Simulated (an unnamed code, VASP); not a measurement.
**One calculation of Ti2O, two programs**

The input INCAR:

```
PREC     = Accurate       # precision mode
ENCUT    = 520            # plane-wave cutoff, eV
EDIFF    = 1E-6           # SCF threshold, eV
ISMEAR   = 1              # smearing method
SIGMA    = 0.1            # smearing width, eV
LREAL    = F              # projectors in reciprocal space
LASPH    = T              # aspherical terms in the spheres
NELM     = 100            # most SCF steps
ALGO     = Fast           # electronic algorithm
ISIF     = 2              # what is computed and relaxed
LWAVE    = F              # write WAVECAR
LCHARG   = T              # write CHGCAR
GGA      = RP             # functional
IVDW     = 12             # dispersion correction
LELF     = T              # ELF
LVHAR    = T            
NBANDS   = 22             # bands
```

Contents of KPOINTS:

```
Automatic mesh
0
Gamma
  10 10 6
```

The input POSCAR:

```
Ti2O
1.0
    2.9194000000      0.0000000000      0.0000000000
   -1.4597000000      2.5282745638      0.0000000000
    0.0000000000      0.0000000000      4.7130000000
Ti O
2 1
Direct
    0.3333333333      0.6666666667      0.7212600000
    0.6666666667      0.3333333333      0.2787400000
    0.0000000000      0.0000000000      0.0000000000
```

The input input.yaml:

```yaml
crystal:
  lattice:
    - [2.9194, 0.0, 0.0]
    - [-1.4597, 2.5282745638, 0.0]
    - [0.0, 0.0, 4.713]
  atoms:
    - { symbol: Ti, position: [0.3333333333, 0.6666666667, 0.72126] }
    - { symbol: Ti, position: [0.6666666667, 0.3333333333, 0.27874] }
    - { symbol: O, position: [0.0, 0.0, 0.0] }
hamiltonian:
  xc: rpbe
  pseudopotentials: { kind: nc, accuracy: stringent }
  dispersion: d3bj
kpoints:
  mp_grid: { grid: [10, 10, 6] }
scf:
  occupations: { method: cold, width: 0.1 }
output:
  forces: true
  stress: true
  eigenvalues: true
  write_density: true
  write_potential: true
  elf: true
  volumetric_format: npy
```

Alike in both runs: functional RPBE; dispersion D3(BJ); k mesh 10 × 10 × 6; no spin polarisation.

```csv
,VASP,unnamed code
version,VASP 6.6.1,unnamed code
potentials or method,"VASP PAW PBE potentials, release 64 (Ti_sv, O)",PseudoDojo stringent (PBE files)
plane-wave cutoff (eV),520,1252
occupations,"methfessel-paxton of order 1, width 0.1 eV","cold, width 0.1 eV"
valence electrons in the cell,30,30
task,single point,electron localisation function
```

```csv
,VASP,unnamed code,unnamed code less VASP
gap on the k mesh at the Fermi level (eV),none,none,-
pressure (GPa),-24.6,-25.2,-0.64
largest component of the traceless stress (GPa),5.10,5.13,+0.028
dispersion energy (meV/atom),-2758.8,-2758.9,-0.11
```

A gap of «none» marks a metal or a gap that the smearing closes.

Caveats: so large a pressure means that the cell lies far from this level's equilibrium, or that cutoff or potentials fall short; the potentials were made for another functional, which shifts forces and pressure; semilocal functionals often make such compounds metallic where correlation or magnetic order opens a gap, which also shifts bond lengths; pairwise dispersion overbinds metals, which lowers pressure and volume.

Time and hardware:

- unnamed code: 6 s of wall time on 2 threads of an Arm Neoverse V2, started by `dft run input.yaml --threads 2 --pin off --max-ram 5120MiB --backend cpu --events-out ev --progress --plain --runs-dir out`.

Each time is that of a single run on a shared host, so it is rough. A run may also have computed things that aren't shown. The unnamed code was a development build.
